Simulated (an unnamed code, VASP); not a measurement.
**Two plane-wave programs on MgF2**

```xyz
3
Lattice="3.1102 0.0000 0.0000 -1.5551 2.6936 0.0000 0.0000 0.0000 5.4170" Properties=species:S:1:pos:R:3 pbc="T T T"
Mg    0.0000    0.0000    0.0000
F     0.0000    1.7957    0.9419
F     1.5551    0.8979    4.4751
```

Alike in both runs: task single point; functional PBE; k mesh 9 × 9 × 4; occupations gaussian, width 0.02 eV; no spin polarisation.

```csv
,VASP,unnamed code
version,VASP 6.6.1,unnamed code
potentials or method,"VASP PAW PBE potentials, release 64 (Mg, F)","scalar-relativistic, plane waves, PAW"
plane-wave cutoff (eV),520,420
valence electrons in the cell,16,24
```

VASP gave:

| Item | Value |
| --- | --- |
| gap on the k mesh at the Fermi level (eV) | 6.91 |
| least direct gap on the mesh (eV) | 7.06 |
| pressure (GPa) | -0.5 |
| largest component of the traceless stress (GPa) | 0.07 |
| rms of the force components (eV/Å) | 0.015 |

Task: What did the unnamed code give for the same quantities?

Result: gap on the k mesh at the Fermi level (eV): 6.94; least direct gap on the mesh (eV): 7.09; pressure (GPa): 0.0; largest component of the traceless stress (GPa): 0.09; rms of the force components (eV/Å): 0.002.

Atom by atom the forces differ by 0.017 eV/Å (rms over components). The two sets of potentials don't hold the same shells in valence.

Caveats: an odd mesh through Γ misses points on the zone boundary, where band edges often lie.
